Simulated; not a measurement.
# GdTe: pressure against volume

The task here is to estimate one member of a computed series from the others.

Program: an electronic-structure code. Level of theory: DFT PBE, scalar-relativistic. These are calculated values, not measurements.

2 further runs of the same task are left out: 1 for a known fault of the program, 1 that didn't finish.

**Starting point**

The structure is cubic, space group Fm-3m (No. 225). The conventional cell has a = 6.226 Å, b = 6.226 Å, c = 6.226 Å, α = 90.00°, β = 90.00°, γ = 90.00°. Gd (site symmetry m-3m) is surrounded by 6 Te at 3.11 Å. Around Te (site symmetry m-3m) lie 6 Gd at 3.11 Å.

Structure file:

```cif
data_structure
_symmetry_space_group_name_H-M 'P 1'
_symmetry_Int_Tables_number 1
_cell_length_a 4.4023
_cell_length_b 4.4023
_cell_length_c 4.4023
_cell_angle_alpha 60.000
_cell_angle_beta 60.000
_cell_angle_gamma 60.000
_cell_volume 60.33
loop_
_atom_site_label
_atom_site_type_symbol
_atom_site_fract_x
_atom_site_fract_y
_atom_site_fract_z
_atom_site_occupancy
Gd1 Gd 0.00000 0.00000 0.00000 1
Te1 Te 0.50000 0.50000 0.50000 1
```

The cell is one relaxed in the Materials Project, used as it stands.

Atoms are numbered in the order of the input: Gd1, Te2.

The first run:

Input file input.yaml:

```yaml
crystal:
  lattice:
    - [0.0, 3.0499223176, 3.0499223176]
    - [3.0499223176, 0.0, 3.0499223176]
    - [3.0499223176, 3.0499223176, 0.0]
  atoms:
    - { symbol: Gd, position: [0.0, 0.0, 0.0], spin: 7.0 }
    - { symbol: Te, position: [0.5, 0.5, 0.5] }
magnetization:
  spin_polarized: true
kpoints:
  mp_grid: { grid: [9, 9, 9] }
scf:
  occupations: { method: fermi_dirac, width: 0.05 }
hamiltonian:
  xc: pbe
  pseudopotentials: { kind: all_electron, lapw: { basis_error: 0.001 } }
output:
  forces: true
  stress: true
  eigenvalues: true
```

Started as:

```sh
dft run input.yaml --threads 1 --pin off --max-ram 3072MiB --backend cpu --events-out ev --progress --plain --runs-dir out
```

Steps of the session up to this table: Volume × 0.9405, LAPW; Volume × 0.9405, PAW; Volume × 0.9405, crystal datasets; Volume × 0.98, LAPW; Volume × 0.98, PAW; Volume × 1.02, LAPW; Volume × 1.02, PAW; Volume × 1.06, LAPW; Volume × 1.06, PAW; Volume × 1.06, crystal datasets.

One of the session's tables, all rows but one given; the rest of the session is left out.

It belongs to the step «Fits». 

```
          method  volume (Å³/atom)  moment Gd1 (μB)
            LAPW            28.370             6.83
            LAPW            29.562             6.83
            LAPW            30.165             6.82
            LAPW            30.769             6.82
            LAPW            31.975                ?
             PAW            28.370             6.80
             PAW            29.562             6.79
             PAW            30.165             6.79
             PAW            30.769             6.79
             PAW            31.975             6.78
crystal datasets            28.370             6.80
crystal datasets            30.165             6.79
crystal datasets            31.975             6.78
```

**Question.** Estimate the row for LAPW, 31.975.

**Answer.** moment Gd1 (μB): 6.81. In the column «moment Gd1 (μB)» it lies between crystal datasets, 28.370 (6.80) and LAPW, 30.165 (6.82).

Caveats from the session: No U acts on the open f shell, so these are results of the method and may differ from the real material's. Warnings in the runs' records: gradients without spin orbit, crystal datasets made.

Run times: 13 timed runs behind this (inputs of 2 atoms) took 16 to 75 s of wall time each (median 35 s), on one thread (processor not recorded). The program was a development build.
